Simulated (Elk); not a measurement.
# HfRu: equation of state with PBE

HfRu:

```
Hf Ru
1.0
     3.23300    0.00000    0.00000
     0.00000    3.23300    0.00000
     0.00000    0.00000    3.23300
Hf Ru
1 1
Direct
  0.00000 0.00000 0.00000
  0.50000 0.50000 0.50000
```

```
Program             : Elk 11.2.3 (patched build)
Task                : equation of state
Functional          : PBE
Potentials or basis : APW+lo converged
rgkmax              : 10
k mesh              : 8 × 8 × 8
Occupations         : fermi-dirac, width 0.05 eV
Spin                : no spin polarisation
Muffin-tin radii    : Hf 2.57, Ru 2.39 bohr
gmaxvr              : 20
lmaxapw             : 10
lmaxo               : 8
nrmtscf             : 1.5
nxlo                : 2
lorbcnd             : yes
nempty              : 8
epspot              : 1e-06
epsengy             : 1e-05
maxscl              : 120
tforce              : yes
```

- Equilibrium volume: 17.13 Å³/atom
- Bulk modulus: 196 GPa
- Pressure derivative of the bulk modulus: 4.1

Energy against volume, from the lowest point:
```tsv
volume (Å³/atom)	energy (meV/atom)
15.882	62.73
16.220	32.01
16.558	11.96
16.896	1.61
17.234	0.00
17.572	6.45
17.910	19.86
```

All runs of the series together: 3.3 min on 4 threads of Arm Neoverse V1, on a shared host.

Spin-orbit coupling is left out, which matters for the levels of Hf. Zero-point motion and thermal expansion aren't in these numbers.
